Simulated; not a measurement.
CrAgO$_{2}$: which magnetic state is lowest?

Method: DFT PBE+U, scalar-relativistic, plane waves, PAW.

```
Cr Ag O
1.0
     1.49250    0.86170    6.17000
    -1.49250    0.86170    6.17000
     0.00000   -1.72339    6.17000
Cr Ag O
1 1 2
Cartesian
  0.0000 0.0000 9.2550
  0.0000 0.0000 0.0000
  0.0000 0.0000 2.0713
  0.0000 0.0000 16.4387
```

The plane-wave cutoff is 420 eV, the Γ-centred k-mesh is 12×12×12 and the occupation rule is Gaussian smearing, 0.02 eV. The U_eff on Löwdin-orthogonalised atomic d orbitals is Cr 3.7 eV, the list of starting moments (μB, in atom order) is 3 0 0 0 and the check for lower electronic states after the SCF is on.

Each order was relaxed in cell and atoms. A propagation vector, in units of the reciprocal vectors, doubles the cell, which takes an equally dense mesh. Site moments are spin moments in atom-centred spheres that scale with the neighbour distance. The states are those that the runs reached from these starts; a lower one can exist.

```tsv
start	ends	energy above lowest (meV/atom)	site moments (μB)	gap on mesh (eV)	volume (Å³/atom)
no spin	non-magnetic	806	none over 0.05	metal	11.60
ferromagnetic	ferromagnetic	0.55	Cr +2.53, O -0.05 (×2)	1.66	12.50
antiferromagnetic, doubled cell, propagation vector (1/2, 1/2, 1/2)	antiferromagnetic	0.00	Cr +2.53, O +0.06 (×2), Cr -2.53, O -0.06 (×2)	1.97	12.49
```

Cost: 3 runs of about 14 core-minutes in all, on Arm Neoverse V2 (shared hosts).